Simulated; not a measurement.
The geometry is COD entry 1522586, unchecked; take it as a test cell.

Hf2Pd: DFT, PBE, PAW with the program's default frozen-core files, scalar-relativistic.

Command: `dft run input.yaml --threads 1 --pin off --max-ram 3072MiB --backend cpu --events-out ev --progress --plain --runs-dir out` The run took about 56 s on 1 thread of a shared machine.

```yaml
crystal:
  lattice:
    - [-1.6255, 1.6255, 5.5305]
    - [1.6255, -1.6255, 5.5305]
    - [1.6255, 1.6255, -5.5305]
  atoms:
    - { symbol: Hf, position: [0.33, 0.33, 0.0] }
    - { symbol: Hf, position: [0.67, 0.67, 0.0] }
    - { symbol: Pd, position: [0.0, 0.0, 0.0] }
kpoints:
  mp_grid: { grid: [16, 16, 16] }
  band_path:
    path:
      - [0.0, 0.0, 0.0]
      - [0.0, 0.0, 0.5]
      - [0.25, 0.25, 0.25]
      - [0.0, 0.5, 0.0]
      - [0.0, 0.0, 0.0]
      - [0.5, 0.5, -0.5]
      - [0.271596589, 0.728403411, -0.271596589]
      - [-0.271596589, 0.271596589, 0.271596589]
      - [0.0, 0.0, 0.0]
    npoints: 8
scf:
  occupations: { method: fermi_dirac, width: 0.03 }
hamiltonian:
  xc: pbe
  pseudopotentials: { kind: paw }
output:
  forces: true
  stress: true
  eigenvalues: true
  efg: { contact_densities: true }
  populations: true
  bader: true
  dos: { projected: true, de: 0.2, e_range: [-14, 8] }
  write_density: true
  write_potential: true
  elf: true
  volumetric_format: npy
```

Output:

```
basis.fft_grid_basis auto: the FFT boxes are laid along the combinations [[1, -1, 0], [0, 1, 0], [1, 0, 1]] of the cell's own vectors, 4.598, 5.989 and 3.251 Å long. The dense box has 32×45×24 points. Along the cell's own vectors, as sized, it would have 45×45×45, 2.64 times as many. Of the 16 symmetry operations that the crystal satisfies within crystal.symmetry.tolerance (time reversal apart; of a slab, those that keep its plane) the dense box along the cell's own vectors carries 16, and the one as laid loses 14 of those. basis.fft_grid_basis: typed keeps the cell's own vectors: state it where this run's energies or levels are differenced outside the engine with another run's, or held beside a run that keeps those vectors. Those combinations have planes normal to reciprocal vector 3, as the cell's own vectors have. Each planar average written beside output.write_density, output.write_potential has a row for each plane of the box: 24. The volumetric files lie along those combinations, not along the cell's own vectors: a cube or XSF file states them, and fields.json those of NumPy files.
Pd, Hf: output.efg is read without spin–orbit coupling, which moves field gradients at and beside such atoms by some per cent and up to a factor of two; PAW files take it under magnetization.noncollinear and magnetization.spin_orbit
Engine: dft
Pseudopotentials: kind: paw
Pseudopotential: Hf, paw, valence charge 26, recommended cutoff 420 eV (normal)
Pseudopotential: Pd, paw, valence charge 18, recommended cutoff 420 eV (normal)
Functional definition: PBE
  parameter kappa = 0.804
  parameter beta = 0.06672455060314922
  exchange = pbe_x(kappa = kappa, mu = beta*pi^2/3)
  correlation = pbe_c(beta = beta)
Crystal: 3 atoms, lattice volume = 58.452 Å³
Basis set: ecut = 420 eV, 1159 PW (Γ), FFT grids on a1−a2, a2, a1+a3, exchange–correlation on 64×90×48 points (8 copies of the dense FFT grid, shifted against one another)
Bands: 42, of which v1, the nominal top of the filled ones, is band 35 counted from 1 (34 counted from 0)
Symmetry: 16 space group operations
Space group: I4/mmm (ITA 139), of the structure as read, at distance tolerance 3.9e-5 Å
k-points: 349 of 4096
Non-local potential: Hf, projectors of the file, l = 0: 3, l = 1: 2, l = 2: 2, l = 3: 3
Non-local potential: Pd, projectors of the file, l = 0: 2, l = 1: 2, l = 2: 2, l = 3: 1
PAW form: soft (Blöchl's): semilocal exchange-correlation on the pseudo side does not see the compensation charge
PAW one-centre angular grid: Hf, 590 points (default); XC on 64 Gauss nodes
PAW one-centre angular grid: Pd, 590 points (default); XC on 64 Gauss nodes
Initial density: superposition of atomic densities (neutral atoms: chi_scale 0, normalization atom), corrected by the library's trained network
Initial wavefunctions: pseudopotential atomic-orbital guess
Functional: x = pbe(κ = 0.804, μ = 0.2195149727645171), c = pbe(β = 0.06672455060314922)
SCF iter   1: F=—  HF=-38416.803945 eV  |F-HF|=—  |Δ(HF+E_count)|=         —  Δρ=1.15e-2  dr2=1.68e-1  ethr=1.77e-3  ⟨swp⟩=5.9  Hψ=49749  notcnv=0  defer=3
preconditioner: auto → Kerker (q_TF=auto, 2.812 Å⁻¹)  [metal: Δε(μ)=0.014 eV  Ē_g=15.674 eV  σ=0.030 eV  W_gap=0.11  n_scr=24 (ndim 8)  ℏωp=37.0 eV  f_vac=0.000  D(μ)=1.67/eV (n_scr^D=10)]
SCF iter   2: F=—  HF=-38416.792038 eV  |F-HF|=—  |Δ(HF+E_count)|=   1.19e-2  Δρ=5.29e-3  dr2=5.18e-2  ethr=2.40e-4  ⟨swp⟩=1.9  Hψ=18396  notcnv=0  defer=129
SCF iter   3: F=—  HF=-38416.786550 eV  |F-HF|=—  |Δ(HF+E_count)|=   5.49e-3  Δρ=1.48e-3  dr2=6.21e-3  ethr=7.40e-5  ⟨swp⟩=2.0  Hψ=16134  notcnv=0  defer=679
SCF iter   4: F=—  HF=-38416.785868 eV  |F-HF|=—  |Δ(HF+E_count)|=   6.82e-4  Δρ=7.43e-4  dr2=4.69e-4  ethr=8.87e-6  ⟨swp⟩=2.0  Hψ=23647  notcnv=0  defer=679
SCF iter   5: F=—  HF=-38416.785393 eV  |F-HF|=—  |Δ(HF+E_count)|=   4.76e-4  Δρ=3.41e-4  dr2=7.33e-5  ethr=6.70e-7  ⟨swp⟩=2.0  Hψ=23981  notcnv=0  defer=679
SCF iter   6: F=—  HF=-38416.785382 eV  |F-HF|=—  |Δ(HF+E_count)|=   1.11e-5  Δρ=7.72e-5  dr2=4.82e-6  ethr=1.05e-7  ⟨swp⟩=2.0  Hψ=17473  notcnv=0  defer=679
SCF iter   7: F=—  HF=-38416.785381 eV  |F-HF|=—  |Δ(HF+E_count)|=   6.94e-7  Δρ=1.86e-5  dr2=2.81e-7  ethr=6.89e-9  ⟨swp⟩=2.1  Hψ=23119  notcnv=0  defer=679
SCF iter   8: F=-38416.785381 eV  HF=-38416.785381 eV  |F-HF|=1.09e-8  |Δ(HF+E_count)|=   2.93e-7  Δρ=4.89e-6  dr2=1.73e-8  ethr=1.43e-10  ⟨swp⟩=15.0  Hψ=139757  notcnv=0
SCF 1 converged in 8 iterations: F = -38416.785381 eV  dr2 = 1.73e-8
  greatest PAW one-centre occupation: 0.999 electrons in one spin orbital (limit 2), on the Pd atom at site 2 (counted from 0), in its partial waves of l = 0
NSCF: frozen V_eff on 65 k-points
SCF converged after 8 iterations
Free energy (F): -38416.785381 eV
Harris-Foulkes:  -38416.785381 eV  (|F-HF|=1.09e-8)
Internal energy: -38416.779634 eV  (E = F + TS)
E sigma→0 (E₀):  -38416.782507 eV
Entropy (-TS):   -0.005747 eV (-1.916 meV/atom)
Fermi energy:    20.222080 eV
--- Per-component energies (eV) ---
  E_band       = -39.969273
  E_kinetic    = 1365.054082
  E_local      = -11924.728666  (includes V_loc(G=0)·N_el)
  E_nonlocal   = -2272.307492
  E_hartree    = 5513.182351
  E_xc         = -770.769298
  E_vxc        = -746.416035  (∫ρ·V_xc dr)
  E_paw        = -17606.613928  (= ΣΔE_a)
  E_vpaw       = 2512.071362  (= ΣTr[D̂ρ^β])
  E_aug_tail   = 0.000199  (compensation charges beyond the density's cutoff)
  E_ewald      = -12720.596883
  E_smearing   = -0.005747  (= −TS)
  E_closure    = 0.000000  (closes the sum)
  Σ components = -38416.785381   (vs F -38416.785381, Δ=0.00e0)
--- Forces (eV/Å), atoms counted from 1 ---
  atom   1  Hf     0.00000000     0.00000000     2.49580703
  atom   2  Hf    -0.00000000     0.00000000    -2.49580703
  atom   3  Pd    -0.00000000     0.00000000     0.00000000
  max |Σ_I F_I| component: 8.88e-16 eV/Å
--- Stress (GPa, compression-positive) ---
        3.476698       0.000000       0.000000
        0.000000       3.476698       0.000000
        0.000000       0.000000       2.040614
  P = ⅓ Tr σ = 2.9980 GPa (29.980 kbar)
--- PAW observables at the nuclei: V_zz in 10²¹ V/m², potentials from the cell's mean, atoms counted from 1 ---
  atom   1  Hf V_zz =   +10.119126   η = 0.0000   by run symmetry: allowed
            electrostatic potential = -14184.467000 V   contact ρ = 7528696.013147 e/Å³
  atom   2  Hf V_zz =   +10.119126   η = 0.0000   by run symmetry: allowed
            electrostatic potential = -14184.467000 V   contact ρ = 7528696.013147 e/Å³
  atom   3  Pd V_zz =    -5.818679   η = 0.0000   by run symmetry: allowed
            electrostatic potential = -7254.461393 V   contact ρ = 865678.606163 e/Å³
--- Band table (eV; the first three rows and the last of 349) ---
  k-point 0: bands = ["-64.4549", "-41.4655", "-41.3412", "-30.1993", "-30.1436", "-30.1436", "-10.4609", "-10.1384", "-10.1384", "-9.8651", "-9.7006", "-9.7006", "8.5986", "8.5989", "8.6080", "8.6080", "8.6091", "8.6380", "8.6439", "8.6439", "8.6702", "8.6712", "8.6712", "8.6812", "8.6812", "8.6950", "12.9214", "16.1270", "16.2522", "17.0423", "17.4781", "17.4781", "17.9342", "18.1729", "20.3878", "22.1716", "22.4433", "22.4433", "23.3768", "23.7422", "23.9573", "23.9573"]
  k-point 1: bands = ["-64.4548", "-41.4621", "-41.3424", "-30.1991", "-30.1447", "-30.1447", "-10.4601", "-10.1613", "-10.1544", "-9.8408", "-9.7224", "-9.7082", "8.5991", "8.6004", "8.6035", "8.6086", "8.6166", "8.6354", "8.6437", "8.6440", "8.6691", "8.6708", "8.6712", "8.6797", "8.6816", "8.6935", "13.0871", "16.2004", "16.2989", "17.0459", "17.3985", "17.5861", "17.8783", "18.3147", "20.2541", "22.0602", "22.1204", "22.4161", "22.9940", "23.8221", "24.0660", "24.2886"]
  k-point 2: bands = ["-64.4545", "-41.4523", "-41.3459", "-30.1986", "-30.1479", "-30.1479", "-10.4592", "-10.2052", "-10.1998", "-9.7931", "-9.7821", "-9.7296", "8.5998", "8.6025", "8.6055", "8.6105", "8.6260", "8.6285", "8.6433", "8.6445", "8.6658", "8.6697", "8.6712", "8.6757", "8.6827", "8.6892", "13.5638", "16.4069", "16.4393", "16.9968", "17.2456", "17.7115", "17.9362", "18.6311", "19.8737", "21.6154", "21.9942", "22.3811", "22.4232", "23.9703", "24.2720", "24.3436"]
  k-point 348: bands = ["-64.4549", "-41.4648", "-41.3419", "-30.1992", "-30.1436", "-30.1436", "-10.4200", "-10.1393", "-10.1393", "-9.9115", "-9.6996", "-9.6996", "8.5957", "8.6007", "8.6096", "8.6096", "8.6160", "8.6335", "8.6435", "8.6435", "8.6698", "8.6698", "8.6742", "8.6815", "8.6815", "8.6929", "14.4081", "14.7596", "15.8825", "16.0239", "17.4603", "17.4603", "17.9520", "18.8139", "20.3346", "21.5838", "21.7977", "21.7977", "23.5737", "25.1531", "25.8702", "25.8702"]
--- Löwdin populations: 3 sites ---
  site symbol       q [e]
     0     Hf     26.1807
     1     Hf     26.1807
     2     Pd     17.2243
  spilling = 0.005920 (of n_electrons = 70.000000)
--- Bader charges: 3 sites ---
  site symbol  charge [e]  shift [e] shared [e]
     0     Hf      0.6276     0.0000     0.6040
     1     Hf      0.6276     0.0000     0.6040
     2     Pd     -1.2079     0.0000    -1.2079
  maxima off the nuclei: 2, with 0.0473 electrons
  on the straight line to a nucleus their density falls by 1.4e-3 of itself; PAW files or a low cutoff
  can make one that falls by little (a run on other files and one at a higher cutoff tell): if they did, read the shared
  charge, to which what the maxima have on the atom's side is counted
  estimated error of the sums over rays = 7.1e-4 e
```

populations.tsv:

```
# site	symbol	l	j	q
# orbitals = lowdin
# n_electrons = 70.000000
# spilling = 0.005920
0	Hf	0_5S	-	1.960313
0	Hf	0_6S	-	0.997103
0	Hf	1_5P	-	5.978149
0	Hf	2_5D	-	3.249841
0	Hf	3_4F	-	13.995251
1	Hf	0_5S	-	1.960313
1	Hf	0_6S	-	0.997103
1	Hf	1_5P	-	5.978149
1	Hf	2_5D	-	3.249841
1	Hf	3_4F	-	13.995251
2	Pd	0_4S	-	1.993108
2	Pd	1_4P	-	5.988574
2	Pd	2_4D	-	9.242636
```

bader_charges.tsv:

```
# site	symbol	x_ang	y_ang	z_ang	partial_charge_e	electrons	volume_ang3	relative_density_drop	shared_charge_e	partial_wave_shift_e
# quadrature_error_electrons = 7.1e-4
0	Hf	0.0000	0.0000	3.6501	0.62762	71.37238	17.78	-	0.60396	0.00000
1	Hf	0.0000	0.0000	7.4109	0.62761	71.37239	17.78	-	0.60395	0.00000
2	Pd	0.0000	0.0000	0.0000	-1.20791	47.20791	22.70	-	-1.20791	0.00000
-	-	0.0000	-1.6255	2.7653	-0.02366	0.02366	0.10	1.42e-3	-	-
-	-	-1.6255	0.0000	2.7652	-0.02367	0.02367	0.10	1.42e-3	-	-
```

Spin polarisation is left out, and whether a magnetic state lies lower isn't shown here.
